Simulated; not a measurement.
InP:

```
In P
1.0
     4.16811    0.00000    0.00000
    -2.08406    3.60969    0.00000
     0.00000    0.00000    6.83999
In P
2 2
Cartesian
  0.0000 2.4065 0.0013
  2.0841 1.2032 3.4213
  0.0000 2.4065 2.5637
  2.0841 1.2032 5.9837
```

Measurements of this composition are mostly on another form, of space group No. 216.

Program: an electronic-structure code. Alike in all runs: level PBE; no spin polarisation; cell as given. Hardware: 2 threads of Arm Neoverse V1 (shared host).

**Question.** Order these runs on this cell by their wall time, lowest first.
A. task Born charges; potentials or basis built-in PAW; k mesh 7 × 7 × 4; cutoff (eV) 420; smearing fixed; mesh quality not flagged
B. task single point; potentials or basis built-in PAW; k mesh 3 × 3 × 2; cutoff (eV) 420; smearing fermi-dirac 0.05 eV; mesh quality coarse
C. task band structure; potentials or basis PseudoDojo standard (PBE files); k mesh 7 × 7 × 4; cutoff (eV) 952; smearing fermi-dirac 0.05 eV; points for each segment of the path 14; mesh quality not flagged
D. task band structure; potentials or basis built-in PAW; k mesh 7 × 7 × 4; cutoff (eV) 420; smearing fermi-dirac 0.05 eV; points for each segment of the path 14; mesh quality not flagged

**Answer.** B (1 s), D (13 s), C (38 s), A (130 s).

Caveats: some runs use coarse meshes.
